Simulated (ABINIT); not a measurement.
## AlP: band structure with r2SCAN

**What was measured.**

From a printed reference work, data compilation, for a bulk crystal of AlP at 4.2 K: band gap 2.505 eV (indirect).

AlP:

```xyz
2
Lattice="0.0000 2.7255 2.7255 2.7255 0.0000 2.7255 2.7255 2.7255 0.0000" Properties=species:S:1:pos:R:3 pbc="T T T"
P     4.0882    4.0882    4.0882
Al    0.0000    0.0000    0.0000
```

| Item | Value |
| --- | --- |
| Program | ABINIT 10.8.3 (patched build) |
| Task | band structure |
| Functional | r2SCAN |
| Potentials or basis | JTH PAW PBE v2.0 |
| Cutoff | 653 eV |
| k mesh | 8 × 8 × 8 |
| Occupations | fermi-dirac, width 0.05 eV |
| Spin | no spin polarisation |
| Fine-grid cutoff | 1251.72 eV |

The pressure is 1.1 GPa, the band gap on the k mesh is 1.92 eV, indirect (least direct gap 4.01 eV) and the band gap along the path is 1.92 eV, indirect (least direct gap 4.01 eV). The valence electrons inside the program's atomic spheres are P 1.59; Al 0.76.

Levels at the corners of the path, in eV from the valence-band top:
```tsv
point	band 2	band 3	band 4	band 5	band 6	band 7
Γ	0.00	0.00	0.00	4.01	4.97	4.97
X	-5.48	-2.21	-2.21	1.92	2.85	12.04
W	-5.06	-3.31	-2.92	4.74	6.52	6.63
K	-5.17	-3.56	-1.82	2.81	5.60	9.13
Γ	0.00	0.00	0.00	4.01	4.97	4.97
L	-5.72	-0.81	-0.81	3.33	5.24	5.24
U	-5.17	-3.56	-1.82	2.81	5.60	9.13
W	-5.06	-3.31	-2.92	4.74	6.52	6.63
L	-5.72	-0.81	-0.81	3.33	5.24	5.24
K	-5.17	-3.56	-1.82	2.81	5.60	9.13
```

Run time: 2.8 min on 1 thread of Intel(R) Xeon(R) 6975P-C (Granite Rapids), on a shared host, peak memory 0.18 GiB.

Measured gap of AlP: 2.505 eV (indirect; 4.2 K; a printed reference work, data compilation). This calculation gives 1.92 eV (-0.59 eV). The value is that of r2SCAN, without temperature or zero-point motion.

Caveat: the PAW data sets were made with another functional, which shifts forces and pressure a little.
